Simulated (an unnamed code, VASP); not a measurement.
## Two plane-wave programs on AlP

Contents of INCAR:

```
SYSTEM = AlP
PREC = Accurate
ENCUT = 600
EDIFF = 1E-6
ISMEAR = 0
SIGMA = 0.02
LREAL = .FALSE.
LASPH = .TRUE.
NELM = 80
ALGO = Fast
ISIF = 3
LWAVE = .FALSE.
LCHARG = .FALSE.
GGA = PE
IBRION = 2
NSW = 100
EDIFFG = -0.005
```

Contents of KPOINTS:

```
regular mesh
0
G
  9 9 4
  0 0 0
```

POSCAR

```
AlP
1.0
    3.8634827889      0.0000000000      0.0000000000
   -1.9317413945      3.3458742423      0.0000000000
    0.0000000000      0.0000000000      6.3414431500
Al P
2 2
Direct
    0.3333333300      0.6666666700      0.0000690000
    0.6666666700      0.3333333300      0.5000690000
    0.3333333300      0.6666666700      0.3749310000
    0.6666666700      0.3333333300      0.8749310000
```

Input for the unnamed code:

```yaml
crystal:
  lattice:
    - [3.8634827889, 0.0, 0.0]
    - [-1.9317413945, 3.3458742423, 0.0]
    - [0.0, 0.0, 6.34144315]
  atoms:
    - { symbol: Al, position: [0.33333333, 0.66666667, 6.9e-05] }
    - { symbol: Al, position: [0.66666667, 0.33333333, 0.500069] }
    - { symbol: P, position: [0.33333333, 0.66666667, 0.374931] }
    - { symbol: P, position: [0.66666667, 0.33333333, 0.874931] }
basis:
  ecutwfc: 420
kpoints:
  mp_grid: { grid: [9, 9, 4] }
hamiltonian:
  xc: pbe
scf:
  occupations: { method: gaussian, width: 0.02 }
output:
  forces: true
  stress: true
  eigenvalues: true
relax:
  adjacent_minimum: "off"
  f_tol: 0.005
  max_steps: 80
  cell: { stress_tol: 0.05 }
```

Measurements of this composition are mostly on another form, of space group No. 216.

Alike in both runs: task relaxation of cell and atoms; functional PBE; k mesh 9 × 9 × 4; occupations gaussian, width 0.02 eV; no spin polarisation.

```csv
,VASP,unnamed code
version,VASP 6.6.1,unnamed code
potentials or method,"VASP PAW PBE potentials, release 64 (Al, P)","scalar-relativistic, plane waves, PAW"
plane-wave cutoff (eV),600,420
valence electrons in the cell,16,16
```

The unnamed code gave:

```
gap on the k mesh at the Fermi level, each at its own relaxed structure (eV) : 2.00
relaxed volume (Å³/atom)                                                     : 20.88
relaxed cell length with the largest relative difference (Å)                 : 3.888
energy change over the relaxation (meV/atom)                                 : -2
```

Q: What did VASP give for the same quantities?

A: gap on the k mesh at the Fermi level, each at its own relaxed structure (eV): 2.00; relaxed volume (Å³/atom): 20.86; relaxed cell length with the largest relative difference (Å): 3.886; energy change over the relaxation (meV/atom): -2.

Caveats: an odd mesh through Γ misses points on the zone boundary, where band edges often lie. PBE gaps usually lie below the measured ones, often by a third to a half.

Time and hardware:

|  | unnamed code | VASP |
| --- | --- | --- |
| wall time | 19 s | not given |
| run on | 1 thread | 1 core |
| processor | Arm Neoverse V1 | AMD EPYC 9R45 (Zen 5) |
| launch command | `dft run input.yaml --threads 1 --pin off --max-ram 2048MiB --backend cpu --events-out ev --progress --plain --runs-dir out` | `mpirun -np 1 vasp_std > vasp.out` |

Each time is that of a single run on a host shared with other jobs, which can slow it. The unnamed code's time covers its whole relaxation, of 4 steps. The unnamed code was a development build.
